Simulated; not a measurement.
## HfGe$_{2}$: levels along high-symmetry lines

```
Hf Ge
1.0
     1.90770   -7.50200    0.00000
     1.90770    7.50200    0.00000
     0.00000    0.00000    3.77980
Hf Ge
2 4
Cartesian
  1.9077 -5.9116 2.8348
  1.9077 5.9116 0.9449
  1.9077 3.7510 2.8348
  1.9077 -3.7510 0.9449
  1.9077 -0.8852 2.8348
  1.9077 0.8852 0.9449
```

Atom numbers follow the list: Hf1, Hf2, Ge3, Ge4, Ge5, Ge6.

The cell is COD entry 2310673, as deposited and not checked against the literature; nothing was relaxed.

Spin–orbit coupling is left out, though it moves levels of the heavy atoms by tenths of an eV or more.

Theory: DFT, PBE, all-electron LAPW, scalar-relativistic.

The runs use a Γ-centred 8×8×7 k mesh, Fermi–Dirac smearing of 0.08 eV, basis error target 0.5 meV/atom, no spin polarisation.

Points in fractions of the reciprocal vectors of this cell: Γ (0, 0, 0), Y (-0.5, 0.5, 0), C0 (-0.266, 0.734, 0), Σ0 (0.266, 0.266, 0), Z (0, 0, 0.5), A0 (0.266, 0.266, 0.5), E0 (-0.266, 0.734, 0.5), T (-0.5, 0.5, 0.5). The path joins them by straight lines in the order Γ–Y–C0–Σ0–Γ–Z–A0–E0–T; legs that retrace an earlier one aren't tabulated. Energies are in eV from the Fermi level.

**Question.** Is there a gap?

**Answer.** none: bands cross the Fermi level, a metal.

**Question.** List the levels between -20 and 7 eV at the symmetry points.

**Answer.** 
Γ: -12.96, -12.48 (×2), -12.47 (×4), -12.47 (×3), -12.46 (×3), -12.45 (×2), -11.12, -8.96, -4.40, -3.01, -2.94, -2.90, -2.84, -2.22, -2.21, -2.18, -0.27, 1.49, 1.60, 1.80, 1.85, 2.05, 2.12, 2.23, 2.61, 3.65, 3.98, 4.05, 5.10, 5.18, 5.81
Y: -12.51, -12.47 (×2), -12.47 (×4), -12.46 (×3), -12.46 (×2), -12.45 (×2), -12.37, -12.17, -7.79, -5.17, -4.34, -2.99, -2.73, -2.38, -2.34, -1.97, -1.52, -0.04, 1.38, 1.44, 1.59, 1.66, 1.86, 2.06, 2.20, 3.38, 4.02, 4.86, 5.08, 5.15, 5.33, 5.83, 6.26
C0: -12.48, -12.48, -12.47 (×3), -12.47 (×2), -12.46 (×3), -12.46 (×3), -12.45, -11.07, -10.19, -9.57, -6.46, -6.26, -4.28, -3.14, -3.12, -1.46, -1.36, -0.67, -0.33, 0.00, 0.80, 1.04, 1.85, 2.15, 2.19, 3.10, 3.63, 4.08, 4.16, 4.62, 5.12, 5.75
Σ0: -12.48, -12.48, -12.47 (×3), -12.47 (×2), -12.46 (×3), -12.46 (×3), -12.45, -11.07, -10.19, -9.57, -6.46, -6.26, -4.28, -3.14, -3.12, -1.46, -1.36, -0.67, -0.33, 0.00, 0.80, 1.04, 1.85, 2.15, 2.19, 3.10, 3.63, 4.08, 4.16, 4.62, 5.12, 5.75
Z: -12.48 (×2), -12.47 (×4), -12.47 (×2), -12.46 (×4), -12.45 (×2), -10.22 (×2), -8.96 (×2), -5.48 (×2), -2.39 (×2), -1.65 (×2), 0.09 (×2), 0.23 (×2), 1.65 (×2), 2.16 (×2), 2.95 (×2), 3.82 (×2), 4.49 (×2)
A0: -12.48 (×2), -12.47 (×4), -12.46 (×4), -12.46 (×4), -9.32 (×2), -8.30 (×2), -5.82 (×2), -3.80 (×2), -3.40 (×2), -2.37 (×2), 1.60 (×2), 2.78 (×2), 3.22 (×2), 3.42 (×2), 3.69 (×2), 5.65 (×2)
E0: -12.48 (×2), -12.47 (×4), -12.46 (×4), -12.46 (×4), -9.32 (×2), -8.30 (×2), -5.82 (×2), -3.80 (×2), -3.40 (×2), -2.37 (×2), 1.60 (×2), 2.78 (×2), 3.22 (×2), 3.42 (×2), 3.69 (×2), 5.65 (×2)
T: -12.48 (×2), -12.47 (×2), -12.47 (×4), -12.46 (×4), -12.45 (×2), -9.85 (×2), -9.59 (×2), -4.23 (×2), -3.09 (×2), -2.20 (×2), -0.61 (×2), -0.19 (×2), 2.43 (×2), 2.71 (×2), 3.42 (×2), 3.96 (×2), 5.96 (×2), 6.05 (×2)

Run time: the run behind this (6 atoms in its input) needed 77 s (wall time) on 2 threads (processor not recorded). The program was a development build.
